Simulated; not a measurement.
Crystal: NaCl.

```
Cl Na
1.0
     3.50219    0.00000    0.00000
     0.00000    3.50219    0.00000
     0.00000    0.00000    3.50219
Cl Na
1 1
Direct
  0.50000 0.50000 0.50000
  0.00000 0.00000 0.00000
```

Measurements of this composition are mostly on another form, of space group No. 225.

| Item | Value |
| --- | --- |
| Program | unnamed code |
| Task | relaxation of cell and atoms |
| Functional | RPBE |
| Dispersion | D3(BJ) |
| Potentials or basis | built-in PAW |
| Cutoff | 420 eV (not typed: the program's choice for these potentials) |
| k mesh | 8 × 8 × 8 |
| Occupations | fermi-dirac, width 0.05 eV |
| Spin | no spin polarisation |

At the start: volume 21.48 Å³/atom.

**Question.** Where does the relaxation end?

**Answer.** It ends after 6 steps and the volume is 16.08 Å³/atom (-25.1 %); space group Pm-3m (No. 221, to 0.05 Å).

The path:
```csv
step,energy change (eV),largest force (eV/Å),volume (Å³)
1,0.0000,0.0000,42.96
2,-0.3019,0.0000,36.97
3,-0.4097,0.0000,31.58
4,-0.4118,0.0000,32.22
5,-0.4118,0.0000,32.16
6,-0.4112,0.0000,32.16
```

Final structure:
```
CELL_PARAMETERS angstrom
3.18004 0.00000 0.00000
0.00000 3.18004 0.00000
0.00000 0.00000 3.18004
ATOMIC_POSITIONS crystal
Cl 0.50000 0.50000 0.50000
Na 0.00000 0.00000 0.00000
```

Caveat: the volume moved by over 15 %; the plane-wave basis is chosen anew once the cell has moved, so the energies of steps on either side of that aren't comparable; the PAW data sets come from PBE, with cores solved anew for the run's functional, which leaves a small shift of forces and pressure.

Timing: the RPBE+D3(BJ) cell relaxation behind this (2 atoms in its input) needed 4.5 s on 2 threads of Intel Xeon at 2.7 GHz, with a peak memory of 0.33 GiB. Launch command: `dft run input.yaml --threads 2 --pin off --max-ram 5632MiB --backend cpu --events-out ev --progress --plain --runs-dir out`. The host was shared, so the time is rough. The program was a development build.
